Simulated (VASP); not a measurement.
TaS: single point with PBE

The system is TaS.

```
CELL_PARAMETERS angstrom
3.28089 0.00000 0.00000
-1.64044 2.84133 0.00000
0.00000 0.00000 3.33271
ATOMIC_POSITIONS crystal
Ta 0.66667 0.33333 0.00000
S 0.00000 0.00000 0.50000
```

The cell comes from a database or a generator and needn't be the stable form of this composition.

```json
{
  "Program": "VASP 6.6.1",
  "Task": "single point",
  "Functional": "PBE",
  "Potentials or basis": "VASP PAW PBE potentials, release 64 (Ta_sv_GW, S_GW)",
  "Cutoff": "350 eV",
  "k mesh": "4 × 4 × 3",
  "Occupations": "gaussian, width 0.02 eV",
  "Spin": "no spin polarisation"
}
```

```json
{
 "Pressure": "0.2 GPa",
 "Band gap on the k mesh": "none (metal or under the smearing width)"
}
```

Stress tensor (GPa, compression positive):
```
-0.11  0.00  0.00
 0.00 -0.11  0.00
 0.00  0.00  0.79
```

Levels at points of the mesh, in eV from the Fermi level:
```csv
k point,band 7,band 8,band 9,band 10,band 11,band 12
"(0.00, 0.00, 0.00)",-4.72,-4.35,-4.26,1.12,1.12,1.57
"(0.50, 0.00, 0.00)",-5.88,-4.23,-3.77,0.13,2.71,2.84
```

Wall time 5.7 s on 1 thread of Intel(R) Xeon(R) Platinum 8559C (Emerald Rapids), on a shared host, peak memory 0.12 GiB.

Caveat: the k mesh is coarse (spacing up to 0.63 Å⁻¹), so the values aren't converged. The run has no spin-orbit coupling, so splittings on Ta are missing.
